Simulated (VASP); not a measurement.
# Ti2C (R-3m) in VASP: further runs

Runs on Ti2C. Level: LDA. Tasks: single point.

All numbers are computed with VASP 6.6.1; they aren't measurements. Logs are shortened: lines on timing, memory, paths and dates and some standing lists are left out, and cuts for length are marked.

### Step 1. Starting point

Symmetry: R-3m, No. 166, trigonal system. Conventional cell: a = 3.081 Å, b = 3.081 Å, c = 14.441 Å, α = 90.00°, β = 90.00°, γ = 120.00°. Ti (site symmetry 3m) has 3 C at 2.11 Å as nearest neighbours. C (site symmetry -3m) is surrounded by 6 Ti at 2.11 Å.

The cell comes from a database or a generator and needn't be the stable form of this composition.

### Step 2. Single point, LDA

Contents of INCAR:

```
PREC = Accurate ; ENCUT = 520
EDIFF = 1E-6 ; ISMEAR = 0
SIGMA = 0.05 ; LREAL = Auto
LASPH = True ; NELM = 100
ALGO = Normal ; ISIF = 2
LWAVE = False ; LCHARG = False
GGA = CA ; ADDGRID = False
```

Contents of KPOINTS:

```
regular mesh
0
Gamma
  6 6 6
```

Contents of POSCAR:

```
Ti2C
1.0
    1.5406981810      0.8895225095      4.8137698526
   -1.5406981810      0.8895225095      4.8137698526
    0.0000000000     -1.7790450191      4.8137698526
Ti C
2 1
Direct
    0.7545021700      0.7545021700      0.7545021700
    0.2454978300      0.2454978300      0.2454978300
    0.5000000000      0.5000000000      0.5000000000
```

Potentials or basis: VASP PAW LDA potentials, release 64 (Ti_sv, C).

The run is started by

```console
$ cat potpaw_LDA.64/Ti_sv/POTCAR potpaw_LDA.64/C/POTCAR > POTCAR
$ mpirun -np 1 vasp_std > vasp.out
```

OUTCAR:

```text
PREC = Accurate
   ENCUT = 520
   EDIFF = 1E-6
   ISMEAR = 0
   LREAL = Auto
   LASPH = True
   NELM = 100
   ISIF = 2
   GGA = CA

 Found     32 irreducible k-points:

 Following reciprocal coordinates:
            Coordinates               Weight
  0.000000  0.000000  0.000000      1.000000
  0.166667  0.000000 -0.000000      6.000000
  0.333333  0.000000 -0.000000      6.000000
  0.500000  0.000000  0.000000      3.000000
  0.166667  0.166667 -0.000000      6.000000
  0.333333  0.166667  0.000000     12.000000
   k-points           NKPTS =     32   k-points in BZ     NKDIM =     32   number of bands    NBANDS=     18
   number of dos      NEDOS =    301   number of ions     NIONS =      3
   total plane-waves  NPLWV =  64000
   dimension x,y,z NGX =    40 NGY =   40 NGZ =   40
   dimension x,y,z NGXF=    80 NGYF=   80 NGZF=   80
   ions per type =               2   1
   NGX,Y,Z   is equivalent  to a cutoff of  12.96, 12.96, 12.96 a.u.
   NGXF,Y,Z  is equivalent  to a cutoff of  25.92, 25.92, 25.92 a.u.
 SYSTEM =  unknown system
   PREC   = accura    normal or accurate (medium, high low for compatibility)
   ISTART =      0    job   : 0-new  1-cont  2-samecut
   ICHARG =      2    charge: 1-file 2-atom 10-const
   ISPIN  =      1    spin polarized calculation?
   LNONCOLLINEAR =      F non collinear calculations
   LSORBIT =      F    spin-orbit coupling
   LASPH  =      T    aspherical Exc in radial PAW
   ENCUT  =  520.0 eV  38.22 Ry    6.18 a.u.   9.54  9.54  9.54*2*pi/ulx,y,z
   NELM   =    100;   NELMIN=  2; NELMDL= -5     # of ELM steps
   EDIFF  = 0.1E-05   stopping-criterion for ELM
   LREAL  =      T    real-space projection
   EDIFFG = 0.1E-04   stopping-criterion for IOM
   NSW    =      0    number of steps for IOM
   IBRION =     -1    ionic relax: 0-MD 1-quasi-New 2-CG
   NFREE  =      0    steps in history (QN), initial steepest desc. (CG)
   ISIF   =      2    stress and relaxation
   ISYM   =      2    0-nonsym 1-usesym 2-fastsym
   POTIM  = 0.5000    time-step for ionic-motion
   TEBEG  =    0.0;   TEEND  =   0.0 temperature during run
   PSTRESS=    0.0 pullay stress
   NELECT =      28.0000    total number of electrons
   NUPDOWN=      -1.0000    fix difference up-down
   EMIN   =  10.00;   EMAX   =-10.00  energy-range for DOS
   EFERMI =   0.00;   METHOD = LEGACY
   ISMEAR =     0;   SIGMA  =   0.05  broadening in eV -4-tet -1-fermi 0-gaus
   EFERMI_NEDOS =   21; number of points for ismear=-14 and -15
   IALGO  =     38    algorithm
   IMIX   =      4    mixing-type and parameters
     AMIX     =   0.40;   BMIX     =  1.00
     AMIX_MAG =   1.60;   BMIX_MAG =  1.00
  volume/ion in A,a.u.               =      13.19        89.04
  Fermi-wavevector in a.u.,A,eV,Ry     =   1.458670  2.756487 28.949376  2.127719
  Thomas-Fermi vector in A             =   2.575328
   LORBIT       =      0    0 simple, 1 ext, 2 COOP (PROOUT), +10 PAW based schemes
   GGA     = CA    functional components
   LHFCALC =     F    Hartree Fock is set to
   AEXX    =    0.0000 exact exchange contribution
   IVDW    =     0    specifies the selected vdW correction
   LEPSILON=     F    determine dielectric tensor
   LRPA    =     F    only Hartree local field effects (RPA)
 non-spin polarized calculation
 Gauss-broadening in eV      SIGMA  =   0.05
  energy-cutoff  :      520.00
  volume of cell :       39.58
 maximum number of plane-waves:      1082
 NGX is ok and might be reduce to    40
   NGX = 19   NGY = 19   NGZ = 19

 number of electron      28.0000004 magnetization

 Free energy of the ion-electron system (eV)
  ---------------------------------------------------
  ext. energy  EPLUGINS =         0.00000000
  ---------------------------------------------------
  free energy    TOTEN  =       -29.26962616 eV

  energy without entropy =      -29.26388353  energy(sigma->0) =      -29.26675485

 E-fermi :   8.1663     XC(G=0): -12.0970

 val. band max:        8.1564228846   @ k =   0.5000   0.3333   0.1667
 cond. band min:       8.1779921270   @ k =   0.1667   0.0000  -0.0000
 fundamental gap:      0.0215692424
 Fermi energy:         8.1663009646

 k-point     1 :       0.0000    0.0000    0.0000
  band No.  band energies     occupation
      1     -47.8928      2.00000
      2     -47.7863      2.00000
      3     -24.8602      2.00000
      4     -24.3290      2.00000
      5     -24.3290      2.00000
      6     -24.2816      2.00000
[... 10 lines left out ...]
     17      10.0614      0.00000
     18      10.0614      0.00000

 k-point     2 :       0.1667    0.0000   -0.0000
  band No.  band energies     occupation
      1     -47.8744      2.00000
      2     -47.7818      2.00000
      3     -24.8133      2.00000
      4     -24.4182      2.00000
      5     -24.3495      2.00000
      6     -24.3386      2.00000
[... 10 lines left out ...]
     17       9.3989      0.00000
     18      10.1793      0.00000

 k-point     3 :       0.3333    0.0000   -0.0000
  band No.  band energies     occupation
      1     -47.8327      2.00000
      2     -47.7776      2.00000
      3     -24.7089      2.00000
      4     -24.5873      2.00000
      5     -24.4969      2.00000
      6     -24.3901      2.00000
[... 10 lines left out ...]
     17      10.0457      0.00000
     18      10.7496      0.00000

 k-point     4 :       0.5000    0.0000    0.0000
  band No.  band energies     occupation
      1     -47.8015      2.00000
      2     -47.7856      2.00000
      3     -24.6949      2.00000
      4     -24.6475      2.00000
      5     -24.5069      2.00000
      6     -24.4582      2.00000
[... 10 lines left out ...]
     17      10.8189      0.00000
     18      10.9706      0.00000

 k-point     5 :       0.1667    0.1667   -0.0000
  band No.  band energies     occupation
      1     -47.8730      2.00000
      2     -47.7832      2.00000
      3     -24.8085      2.00000
      4     -24.4183      2.00000
      5     -24.3610      2.00000
      6     -24.3552      2.00000
[... 10 lines left out ...]
     17       9.7610      0.00000
     18       9.9521      0.00000

 k-point     6 :       0.3333    0.1667    0.0000
  band No.  band energies     occupation
      1     -47.8427      2.00000
      2     -47.7791      2.00000
      3     -24.7409      2.00000
      4     -24.5321      2.00000
      5     -24.4858      2.00000
      6     -24.3721      2.00000
[... 10 lines left out ...]
     17       9.8721      0.00000
     18      10.5197      0.00000

 [... further k-points ...]

------------------------ aborting loop because EDIFF is reached ----------------------------------------

  FORCE on cell =-STRESS in cart. coord.  units (eV):
  Direction    XX          YY          ZZ          XY          YZ          ZX
  --------------------------------------------------------------------------------------
  -------------------------------------------------------------------------------------
  Total       -2.2494014     -2.2494014     -1.9850569      0.0000000      0.0000000      0.0000000
  in kB      -91.0471730    -91.0471730    -80.3475166      0.0000000      0.0000000      0.0000000
  external PRESSURE =     -87.4806208 kB  Pullay stress =       0.0000000 kB

 VOLUME and BASIS-vectors are now :
 -----------------------------------------------------------------------------
  energy-cutoff  :      520.00
  volume of cell :       39.58
      direct lattice vectors                 reciprocal lattice vectors
     1.540698181  0.889522510  4.813769853     0.324528195  0.187366441  0.069245798
    -1.540698181  0.889522510  4.813769853    -0.324528195  0.187366441  0.069245798
     0.000000000 -1.779045019  4.813769853     0.000000000 -0.374732882  0.069245798

 POSITION                                       TOTAL-FORCE (eV/Angst)
 -----------------------------------------------------------------------------------
      0.00000     -0.00000     10.89600         0.000000     -0.000000      0.370332
      0.00000     -0.00000      3.54531         0.000000      0.000000     -0.370332
      0.00000     -0.00000      7.22065         0.000000      0.000000      0.000000
 -----------------------------------------------------------------------------------
    total drift:                                0.000000      0.000000     -0.000000

  FREE ENERGIE OF THE ION-ELECTRON SYSTEM (eV)
  ---------------------------------------------------
  free  energy   TOTEN  =       -29.2696261639 eV

  energy  without entropy=      -29.2638835263  energy(sigma->0) =      -29.26675485
```

It took 67 s on 1 thread of AMD EPYC 9R14 (Zen 4), shared host; peak memory 0.16 GiB.

The run converged, but some of its settings lie outside the range that counts as converged, so its numbers aren't taken as properties of the crystal.

What came out:

```yaml
Free_energy: -29.2696 eV
Pressure: -8.7 GPa
Largest_force: 0.370 eV/Å
Band_gap_on_the_k_mesh: none (metal or under the smearing width)
```

Caveat: the k mesh is coarse (spacing up to 0.40 Å⁻¹), so the values aren't converged.

### Step 3. Single point, LDA

INCAR is that of step 2.

KPOINTS is that of step 2.

Contents of POSCAR:

```
Ti2C
1.0
    1.5406981810      0.8895225095      4.8137698526
   -1.5406981810      0.8895225095      4.8137698526
    0.0000000000     -1.7790450191      4.8137698526
Ti C
2 1
Direct
    0.7450900000      0.7988020000      0.7202090000
    0.2271710000      0.2861310000      0.2134460000
    0.5076900000      0.5134780000      0.4918170000
```

Potentials or basis: VASP PAW LDA potentials, release 64 (Ti_sv, C).

The run is started by

```console
$ cat potpaw_LDA.64/Ti_sv/POTCAR potpaw_LDA.64/C/POTCAR > POTCAR
$ mpirun -np 1 vasp_std > vasp.out
```

Wall time 3.8 min (1 thread of AMD EPYC 9R14 (Zen 4), shared host); peak memory 0.19 GiB.

The run converged, but some of its settings lie outside the range that counts as converged, so its numbers aren't taken as properties of the crystal.

What came out:

| Quantity | Value |
| --- | --- |
| Free energy | -29.1628 eV |
| Pressure | -5.4 GPa |
| Largest force | 1.813 eV/Å |
| Band gap on the k mesh | none (metal or under the smearing width) |

Caveat: the k mesh is coarse (spacing up to 0.40 Å⁻¹), so the values aren't converged.

### Step 4. Single point, LDA

Contents of INCAR:

```
PREC = Accurate ; ENCUT = 520
EDIFF = 1E-4 ; ISMEAR = 0
SIGMA = 0.05 ; LREAL = False
LASPH = True ; NELM = 100
ALGO = Normal ; ISIF = 2
LWAVE = False ; LCHARG = False
GGA = CA ; ADDGRID = False
```

KPOINTS is that of step 3.

Contents of POSCAR:

```
Ti2C
1.0
    1.5406981810      0.8895225095      4.8137698526
   -1.5406981810      0.8895225095      4.8137698526
    0.0000000000     -1.7790450191      4.8137698526
Ti C
2 1
Direct
    0.7545021700      0.7545021700      0.7545021700
    0.2454978300      0.2454978300      0.2454978300
    0.5000000000      0.5000000000      0.5000000000
```

Potentials or basis: VASP PAW LDA potentials, release 64 (Ti_sv, C).

The run is started by

```console
$ cat potpaw_LDA.64/Ti_sv/POTCAR potpaw_LDA.64/C/POTCAR > POTCAR
$ mpirun -np 1 vasp_std > vasp.out
```

OUTCAR:

```text
PREC = Accurate
   ENCUT = 520
   EDIFF = 1E-4
   ISMEAR = 0
   LREAL = False
   LASPH = True
   NELM = 100
   ISIF = 2
   GGA = CA

 Found     32 irreducible k-points:

 Following reciprocal coordinates:
            Coordinates               Weight
  0.000000  0.000000  0.000000      1.000000
  0.166667  0.000000 -0.000000      6.000000
  0.333333  0.000000 -0.000000      6.000000
  0.500000  0.000000  0.000000      3.000000
  0.166667  0.166667 -0.000000      6.000000
  0.333333  0.166667  0.000000     12.000000
[... 206 lines left out ...]
  Direction    XX          YY          ZZ          XY          YZ          ZX
  --------------------------------------------------------------------------------------
  -------------------------------------------------------------------------------------
  Total       -2.3713018     -2.3713018     -2.0948720      0.0000000      0.0000000     -0.0000000
  in kB      -95.9812345    -95.9812345    -84.7924102      0.0000000      0.0000000     -0.0000000
  external PRESSURE =     -92.2516264 kB  Pullay stress =       0.0000000 kB

 VOLUME and BASIS-vectors are now :
 -----------------------------------------------------------------------------
  energy-cutoff  :      520.00
  volume of cell :       39.58
      direct lattice vectors                 reciprocal lattice vectors
     1.540698181  0.889522510  4.813769853     0.324528195  0.187366441  0.069245798
    -1.540698181  0.889522510  4.813769853    -0.324528195  0.187366441  0.069245798
     0.000000000 -1.779045019  4.813769853     0.000000000 -0.374732882  0.069245798

 POSITION                                       TOTAL-FORCE (eV/Angst)
 -----------------------------------------------------------------------------------
      0.00000     -0.00000     10.89600         0.000000     -0.000000      0.357490
      0.00000     -0.00000      3.54531         0.000000      0.000000     -0.357490
      0.00000     -0.00000      7.22065         0.000000     -0.000000      0.000000
 -----------------------------------------------------------------------------------
    total drift:                                0.000000      0.000000     -0.000000

  FREE ENERGIE OF THE ION-ELECTRON SYSTEM (eV)
  ---------------------------------------------------
  free  energy   TOTEN  =       -29.2685139852 eV

  energy  without entropy=      -29.2627632518  energy(sigma->0) =      -29.26563862
```

OSZICAR:

```text
N       E                     dE             d eps       ncg     rms          rms(c)
DAV:   1     0.300838771483E+03    0.30084E+03   -0.15192E+04  1152   0.190E+03
DAV:   2     0.323519398058E+01   -0.29760E+03   -0.29365E+03  1160   0.517E+02
DAV:   3    -0.350083672767E+02   -0.38244E+02   -0.37741E+02  2028   0.155E+02
DAV:   4    -0.370822910888E+02   -0.20739E+01   -0.20688E+01  1488   0.365E+01
DAV:   5    -0.372143300597E+02   -0.13204E+00   -0.13198E+00  1896   0.711E+00    0.203E+01
DAV:   6    -0.296488497303E+02    0.75655E+01   -0.72519E+01  1472   0.698E+01    0.616E+00
DAV:   7    -0.292835265343E+02    0.36532E+00   -0.52613E+00  1764   0.198E+01    0.343E+00
DAV:   8    -0.292649042389E+02    0.18622E-01   -0.19793E-01  1526   0.383E+00    0.106E+00
DAV:   9    -0.292674049513E+02   -0.25007E-02   -0.33690E-02  1766   0.144E+00    0.376E-01
DAV:  10    -0.292685340003E+02   -0.11290E-02   -0.65804E-03  1520   0.938E-01    0.547E-02
DAV:  11    -0.292685139852E+02    0.20015E-04   -0.40916E-04  1068   0.236E-01
   1 F= -.29268514E+02 E0= -.29265639E+02  d E =-.575073E-02
```

Wall time 30 s (1 thread of AMD EPYC 9R14 (Zen 4), shared host); peak memory 0.16 GiB.

The run converged, but some of its settings lie outside the range that counts as converged, so its numbers aren't taken as properties of the crystal.

Results:

```yaml
Free_energy: -29.2685 eV
Pressure: -9.2 GPa
Largest_force: 0.357 eV/Å
Band_gap_on_the_k_mesh: none (metal or under the smearing width)
```

Caveat: the k mesh is coarse (spacing up to 0.40 Å⁻¹), so the values aren't converged.

### Step 5. Single point, LDA

INCAR is that of step 4.

KPOINTS is that of step 4.

Contents of POSCAR:

```
Ti2C
1.0
    1.5406981810      0.8895225095      4.8137698526
   -1.5406981810      0.8895225095      4.8137698526
    0.0000000000     -1.7790450191      4.8137698526
Ti C
2 1
Direct
    0.7450900000      0.7988020000      0.7202090000
    0.2271710000      0.2861310000      0.2134460000
    0.5076900000      0.5134780000      0.4918170000
```

The run is started by

```console
$ cat potpaw_LDA.64/Ti_sv/POTCAR potpaw_LDA.64/C/POTCAR > POTCAR
$ mpirun -np 1 vasp_std > vasp.out
```

Run time: 1.7 min. Hardware: 1 thread of AMD EPYC 9R14 (Zen 4), shared host; peak memory 0.21 GiB.

The run converged, but some of its settings lie outside the range that counts as converged, so its numbers aren't taken as properties of the crystal.

What came out:

| Item | Value |
| --- | --- |
| Free energy | -29.1615 eV |
| Pressure | -5.8 GPa |
| Largest force | 1.817 eV/Å |
| Band gap on the k mesh | none (metal or under the smearing width) |

Caveat: the k mesh is coarse (spacing up to 0.40 Å⁻¹), so the values aren't converged.

### Step 6. The reference run

An earlier run on the cell as given: functional PBE; potentials or basis VASP PAW PBE potentials, release 64 (Ti_sv, C); cutoff 520 eV; k mesh 10 × 10 × 10; occupations fermi-dirac, width 0.05 eV; no spin polarisation.

* Pressure: 0.7 GPa
* Largest force: 0.043 eV/Å
* Band gap on the k mesh: none (metal or under the smearing width)
